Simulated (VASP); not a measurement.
Input of a VASP 6.6.1 run:

INCAR

```
SYSTEM = NdAs2Pd2
PREC = Accurate
ENCUT = 520
EDIFF = 1E-6
ISMEAR = 0
SIGMA = 0.1
LREAL = .False.
LASPH = .True.
NELM = 150
ALGO = Normal
ISIF = 2
LWAVE = .False.
LCHARG = .True.
MAGMOM = 3 0 0 0 0 0 0 0 0 0 0 0 0 0 0
LORBIT = 11
LSORBIT = .True.
GGA_COMPAT = .False.
LORBMOM = .True.
LMAXMIX = 6
GGA = PS
LVHAR = .True.
```

KPOINTS

```
Automatic mesh
0
Gamma
  7 7 7
  0 0 0
```

The input POSCAR:

```
NdAs2Pd2
1.0
   -1.9817873446      1.9817873446      4.8633119512
    1.9817873446     -1.9817873446      4.8633119512
    1.9817873446      1.9817873446     -4.8633119512
Nd Pd As
1 2 2
Direct
    0.0000000000      0.0000000000      0.0000000000
    0.7500000000      0.2500000000      0.5000000000
    0.2500000000      0.7500000000      0.5000000000
    0.3810570500      0.3810570500      0.0000000000
    0.6189429500      0.6189429500      0.0000000000
```

Potentials or basis: VASP PAW PBE potentials, release 64 (Nd_3, Pd, As), 4f in core.

Run with:

```sh
$ cat potpaw_PBE.64/Nd_3/POTCAR potpaw_PBE.64/Pd/POTCAR potpaw_PBE.64/As/POTCAR > POTCAR
$ mpirun -np 1 vasp_ncl > vasp.out
```

(1) Estimate the largest force.

(2) Estimate the pressure.

(3) Predict the net moment.

## Answers

(1) 1.112 eV/Å.

(2) 40.0 GPa.

(3) 0.00 μB per cell.

Caveat: the magnetic or orbital state may not be the lowest; the PAW data sets were made with another functional, which shifts forces and pressure a little.

Run time: the VASP run behind this (5 atoms in its input) took 14 min of wall time on one MPI rank of AMD EPYC 9R45 (Zen 5). The host was shared with other jobs.
